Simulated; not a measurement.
Input for the program (plane-wave DFT, PAW):

```yaml
crystal:
  lattice:
    - [5.0271445696, 0.0, 0.0]
    - [0.0, 5.0271445696, 0.0]
    - [0.0, 0.0, 5.0271445696]
  atoms:
    - { symbol: Sr, position: [0.0, 0.0, 0.0] }
    - { symbol: Pb, position: [0.0, 0.5, 0.5] }
    - { symbol: Pb, position: [0.5, 0.0, 0.5] }
    - { symbol: Pb, position: [0.5, 0.5, 0.0] }
basis:
  ecutwfc: 420
kpoints:
  mp_grid: { grid: [8, 8, 8] }
hamiltonian:
  xc: pbesol
scf:
  occupations: { method: gaussian, width: 0.1 }
output:
  forces: true
  stress: true
  eigenvalues: true
```

It can be run as
```bash
dft run input.yaml --threads 1 --pin off --backend cpu --events-out ev --progress --plain --runs-dir out  # memory cap (--max-ram) not shown
```

The calculation used an electronic-structure code, DFT PBEsol, scalar-relativistic, plane waves, PAW.

Part of what the program printed, abridged:

```
Pseudopotentials: kind: paw
Pseudopotential: Sr, paw, valence charge 10, recommended cutoff 420 eV (normal)
Pseudopotential: Pb, paw, valence charge 14, recommended cutoff 420 eV (normal)
Functional definition: PBEsol
Crystal: 4 atoms, lattice volume = 127.047 Å³
Basis set: ecut = 420 eV, 2517 PW (Γ), exchange–correlation on 72×72×72 points (8 copies of the dense FFT grid, shifted against one another)
Bands: 32, of which v1, the nominal top of the filled ones, is band 26 counted from 1 (25 counted from 0)
Symmetry: 48 space group operations
Space group: Pm-3m (ITA 221), of the structure as read, at distance tolerance 5.0e-5 Å
k-points: 35 of 512
Initial density: superposition of atomic densities (neutral atoms: chi_scale 0, normalization atom), corrected by the library's trained network
Initial wavefunctions: pseudopotential atomic-orbital guess
Functional: x = pbesol(κ = 0.804, μ = 0.12345679), c = pbesol(β = 0.046)
SCF iter   1: F=—  HF=-38758.574769 eV  |F-HF|=—  |Δ(HF+E_count)|=         —  Δρ=2.15e-3  dr2=7.44e-3  ethr=1.77e-3  ⟨swp⟩=9.8  Hψ=6561  notcnv=0
SCF iter   2: F=—  HF=-38758.574559 eV  |F-HF|=—  |Δ(HF+E_count)|=   2.10e-4  Δρ=1.11e-3  dr2=2.22e-3  ethr=1.43e-5  ⟨swp⟩=2.1  Hψ=2108  notcnv=0
SCF iter   3: F=—  HF=-38758.573911 eV  |F-HF|=—  |Δ(HF+E_count)|=   6.49e-4  Δρ=2.70e-4  dr2=3.29e-4  ethr=4.27e-6  ⟨swp⟩=2.7  Hψ=1975  notcnv=0
SCF iter   4: F=—  HF=-38758.573822 eV  |F-HF|=—  |Δ(HF+E_count)|=   8.89e-5  Δρ=1.26e-4  dr2=7.51e-5  ethr=6.33e-7  ⟨swp⟩=2.0  Hψ=1241  notcnv=0
SCF iter   5: F=—  HF=-38758.573805 eV  |F-HF|=—  |Δ(HF+E_count)|=   1.69e-5  Δρ=3.27e-5  dr2=4.24e-6  ethr=1.44e-7  ⟨swp⟩=2.1  Hψ=1958  notcnv=0
SCF iter   6: F=—  HF=-38758.573804 eV  |F-HF|=—  |Δ(HF+E_count)|=   7.81e-7  Δρ=1.03e-5  dr2=4.50e-7  ethr=8.16e-9  ⟨swp⟩=2.2  Hψ=1313  notcnv=0
SCF iter   7: F=-38758.573804 eV  HF=-38758.573804 eV  |F-HF|=7.19e-8  |Δ(HF+E_count)|=   9.04e-8  Δρ=4.94e-6  dr2=9.05e-8  ethr=1.92e-10  ⟨swp⟩=10.5  Hψ=5833  notcnv=0
SCF 1 converged in 7 iterations: F = -38758.573804 eV  dr2 = 9.05e-8
SCF converged after 7 iterations
Free energy (F): -38758.573804 eV
Harris-Foulkes:  -38758.573804 eV  (|F-HF|=7.19e-8)
Internal energy: -38758.566298 eV  (E = F + TS)
E sigma→0 (E₀):  -38758.570051 eV
Entropy (-TS):   -0.007506 eV (-1.876 meV/atom)
Fermi energy:    9.934534 eV
--- Per-component energies (eV) ---
  E_band       = -227.568919
  E_kinetic    = 1113.694178
  E_local      = -3833.842204  (includes V_loc(G=0)·N_el)
  E_nonlocal   = 1257.751535
  E_hartree    = 1423.426952
  E_xc         = -827.718953
  E_vxc        = -558.813687  (∫ρ·V_xc dr)
  E_paw        = -33414.567491  (= ΣΔE_a)
  E_vpaw       = -1053.203888  (= ΣTr[D̂ρ^β])
  E_aug_tail   = 0.000140  (compensation charges beyond the density's cutoff)
  E_ewald      = -4477.631153
  E_core_change = 0.320697  (= ΣΔE_core)
  E_smearing   = -0.007506  (= −TS)
--- Forces (eV/Å), atoms counted from 1 ---
  atom   1  Sr     0.00000000     0.00000000     0.00000000
  atom   2  Pb     0.00000000     0.00000000     0.00000000
  atom   3  Pb     0.00000000     0.00000000     0.00000000
  atom   4  Pb     0.00000000     0.00000000     0.00000000
--- Stress (GPa, compression-positive) ---
       -1.846624       0.000000       0.000000
        0.000000      -1.846624       0.000000
        0.000000       0.000000      -1.846624
  P = ⅓ Tr σ = -1.8466 GPa (-18.466 kbar)
--- Band table (eV; the first three rows and the last of 35) ---
  k-point 0: bands = ["-25.6192", "-7.6930", "-7.6930", "-7.6930", "-7.0256", "-7.0256", "-7.0256", "-7.0086", "-6.8991", "-6.8991", "-6.8314", "-6.8314", "-6.8314", "-6.7801", "-6.7801", "-6.6833", "-6.6636", "-6.6636", "-6.6636", "-0.8205", "3.0866", "3.0866", "7.6576", "7.6576", "7.6576", "11.8126", "11.8126", "11.8126", "12.0624", "12.5490", "12.5490", "13.0301"]
  k-point 1: bands = ["-25.6191", "-7.7060", "-7.7006", "-7.7006", "-7.0234", "-7.0112", "-7.0112", "-6.9966", "-6.8957", "-6.8913", "-6.8335", "-6.8243", "-6.8243", "-6.7855", "-6.7799", "-6.6899", "-6.6775", "-6.6775", "-6.6635", "-0.7264", "2.8304", "3.1122", "7.7182", "7.7182", "7.8669", "10.8892", "11.3695", "11.3695", "12.3417", "12.6069", "13.0465", "13.6422"]
  k-point 2: bands = ["-25.6188", "-7.7364", "-7.7181", "-7.7181", "-7.0181", "-6.9712", "-6.9712", "-6.9654", "-6.8875", "-6.8700", "-6.8389", "-6.8073", "-6.8073", "-6.8018", "-6.7796", "-6.7168", "-6.7168", "-6.7081", "-6.6635", "-0.4535", "2.2210", "3.1768", "7.8784", "7.8784", "8.3753", "9.9438", "10.7683", "10.7683", "12.1988", "13.0878", "13.3278", "13.3534"]
  k-point 34: bands = ["-25.6174", "-7.7164", "-7.7164", "-7.7164", "-6.9463", "-6.9463", "-6.9463", "-6.9400", "-6.9178", "-6.9178", "-6.9178", "-6.8054", "-6.8054", "-6.8054", "-6.8019", "-6.8019", "-6.6847", "-6.6847", "-6.6847", "1.7531", "1.7531", "1.7531", "5.9610", "7.2186", "7.2186", "7.2186", "11.7725", "14.1949", "14.1949", "14.3455", "14.3455", "14.3455"]
```

Self-consistency was reached.

Spin–orbit coupling is left out, which can shift energies with elements as heavy as these.

Run time: the PBEsol single point behind this (4 atoms in its input) needed 7.5 s of wall time on one thread (processor not recorded). The program was a development build.
